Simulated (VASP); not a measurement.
# AgO (C2/c) in VASP: further runs, part 2 of 2

VASP 6.6.1. The steps go on from the part before.

### 3 Single point, PBE

Input file INCAR:

```
SYSTEM = AgO
ALGO = Fast
EDIFF = 1E-7
ENCUT = 520
GGA = PE
ISIF = 2
ISMEAR = -1
LASPH = .TRUE.
LCHARG = .TRUE.
LELF = .TRUE.
LREAL = .FALSE.
LVHAR = .TRUE.
LWAVE = .FALSE.
NBANDS = 25
NELM = 100
PREC = Accurate
SIGMA = 0.05
```

Input file KPOINTS:

```
k-points
0
G
  8 8 5
  0 0 0
```

Input file POSCAR:

```
AgO
1.0
    2.8950000000     -1.7500000000      0.0000000000
    2.8950000000      1.7500000000      0.0000000000
   -1.6568900000      0.0000000000      5.2549800000
Ag O
2 2
Direct
    0.0000000000      0.5000000000      0.0000000000
    0.5000000000      0.0000000000      0.5000000000
    0.9650000000      0.0350000000      0.2500000000
    0.0350000000      0.9650000000      0.7500000000
```

Potentials or basis: VASP PAW PBE potentials, release 64 (Ag, O).

The run is started by

```
$ cat potpaw_PBE.64/Ag/POTCAR potpaw_PBE.64/O/POTCAR > POTCAR
$ mpirun -np 1 vasp_std > vasp.out
```

Run time: 2.3 min. Hardware: 1 thread of Intel Xeon Platinum 8375C at 2.90GHz (Ice Lake), shared host; peak memory 0.24 GiB.

Results (log left out):

| Quantity | Value |
| --- | --- |
| Free energy | -14.9746 eV |
| Pressure | 13.7 GPa |
| Largest force | 1.881 eV/Å |
| Band gap on the k mesh | none (metal or under the smearing width) |

Forces in eV/Å, atoms in the order of the input:
```
Ag   0.000  0.000  0.000
Ag   0.000  0.000  0.000
O    0.000  1.881  0.000
O    0.000 -1.881  0.000
```

Stress tensor (GPa, compression positive):
```
 6.67  0.00 15.36
 0.00 13.19  0.00
15.36  0.00 21.24
```

Levels at points of the mesh, in eV from the Fermi level:
```csv
k point,band 14,band 15,band 16,band 17,band 18,band 19,band 20,band 21
"(0.00, 0.00, 0.00)",-2.73,-1.87,-1.30,-0.28,1.08,2.20,5.13,8.42
"(0.50, 0.00, 0.00)",-1.87,-1.54,-1.43,-0.05,0.32,5.06,5.63,6.95
"(0.50, 0.50, 0.00)",-2.66,-2.63,-1.68,-0.21,0.71,3.98,7.01,7.87
```

Caveat: forces of over 1 eV/Å show positions far from the minimum, so gaps and moduli don't describe the material at rest.

### 4 Single point, PBE

Input file INCAR:

```
ALGO = Normal
EDIFF = 1E-7
ENCUT = 520
GGA = PE
ISIF = 2
ISMEAR = -1
LASPH = T
LCHARG = F
LREAL = F
LWAVE = F
NBANDS = 25
NELM = 100
PREC = Accurate
SIGMA = 5E-4
```

Input file KPOINTS:

```
k-points
0
Gamma
  8 8 5
```

POSCAR is that of step 3.

Potentials or basis: VASP PAW PBE potentials, release 64 (Ag, O).

The run is started by

```
$ cat potpaw_PBE.64/Ag/POTCAR potpaw_PBE.64/O/POTCAR > POTCAR
$ mpirun -np 1 vasp_std > vasp.out
```

OUTCAR:

```text
EDIFF = 1E-7
   ENCUT = 520
   GGA = PE
   ISIF = 2
   ISMEAR = -1
   LASPH = T
   LREAL = F
   NELM = 100
   PREC = Accurate

 ion  position               nearest neighbor table
   1  0.000  0.500  0.000-   3 1.95   4 1.95   4 2.40   3 2.40   2 3.26   2 3.26   2 3.26   2 3.26
                             2 3.34   2 3.34
   2  0.500  0.000  0.500-   4 1.95   3 1.95   4 2.40   3 2.40   1 3.26   1 3.26   1 3.26   1 3.26
                             1 3.34   1 3.34
   3  0.965  0.035  0.250-   2 1.95   1 1.95   2 2.40   1 2.40
   4  0.035  0.965  0.750-   1 1.95   2 1.95   2 2.40   1 2.40

  LATTYP: Found a base centered monoclinic cell.
 ALAT       =     5.7900000000
 B/A-ratio  =     0.6044905009
 C/A-ratio  =     0.9516407485
 COS(beta)  =    -0.3007059927

  Lattice vectors:

 A1 = (   2.8950000000,  -1.7500000000,   0.0000000000)
 A2 = (   2.8950000000,   1.7500000000,   0.0000000000)
 A3 = (  -1.6568900000,   0.0000000000,   5.2549800000)

Analysis of symmetry for initial positions (statically):
=====================================================================
 Subroutine PRICEL returns:
 Original cell was already a primitive cell.
[... 178 lines left out ...]

 val. band max:        5.5237532578   @ k =  -0.3750   0.1250   0.4000
 cond. band min:       5.5645457283   @ k =   0.5000   0.1250   0.4000
 fundamental gap:      0.0407924705
 Fermi energy:         5.5237532578

 k-point     1 :       0.0000    0.0000    0.0000
  band No.  band energies     occupation
      1     -13.3682      2.00000
      2     -12.1905      2.00000
      3      -2.0784      2.00000
      4      -1.0764      2.00000
      5      -0.3822      2.00000
      6       1.3014      2.00000
[... 661 lines left out ...]
     24      18.9987      0.00000
     25      20.1430      0.00000

 [... further k-points ...]

------------------------ aborting loop because EDIFF is reached ----------------------------------------

  FORCE on cell =-STRESS in cart. coord.  units (eV):
  Direction    XX          YY          ZZ          XY          YZ          ZX
  --------------------------------------------------------------------------------------
  -------------------------------------------------------------------------------------
  Total        2.2031893      4.3646076      7.0571258      0.0000000      0.0000000      5.1038640
  in kB       66.2940757    131.3312594    212.3492645      0.0000000      0.0000000    153.5755210
  external PRESSURE =     136.6581998 kB  Pullay stress =       0.0000000 kB

 VOLUME and BASIS-vectors are now :
 -----------------------------------------------------------------------------
  energy-cutoff  :      520.00
  volume of cell :       53.25
      direct lattice vectors                 reciprocal lattice vectors
     2.895000000 -1.750000000  0.000000000     0.172711572 -0.285714286  0.054455788
     2.895000000  1.750000000  0.000000000     0.172711572  0.285714286  0.054455788
    -1.656890000  0.000000000  5.254980000     0.000000000  0.000000000  0.190295681

 POSITION                                       TOTAL-FORCE (eV/Angst)
 -----------------------------------------------------------------------------------
      1.44750      0.87500      0.00000        -0.000000      0.000000     -0.000000
      0.61906     -0.87500      2.62749        -0.000000      0.000000     -0.000000
      2.48078     -1.62750      1.31374         0.000000      1.885107      0.000000
      1.65233      1.62750      3.94123        -0.000000     -1.885107     -0.000000
 -----------------------------------------------------------------------------------
    total drift:                               -0.000000     -0.000000      0.000000

  FREE ENERGIE OF THE ION-ELECTRON SYSTEM (eV)
  ---------------------------------------------------
  free  energy   TOTEN  =       -14.9657173666 eV

  energy  without entropy=      -14.9657087023  energy(sigma->0) =      -14.96571303
```

It took 2.3 min on 1 thread of Intel Xeon Platinum 8375C at 2.90GHz (Ice Lake), shared host; peak memory 0.24 GiB.

What came out:

```
Free energy            : -14.9657 eV
Pressure               : 13.7 GPa
Largest force          : 1.885 eV/Å
Band gap on the k mesh : none (metal or under the smearing width)
```

Forces on the atoms (eV/Å):
```
Ag   0.000  0.000  0.000
Ag   0.000  0.000  0.000
O    0.000  1.885  0.000
O    0.000 -1.885  0.000
```

Caveat: forces of over 1 eV/Å show positions far from the minimum, so gaps and moduli don't describe the material at rest.
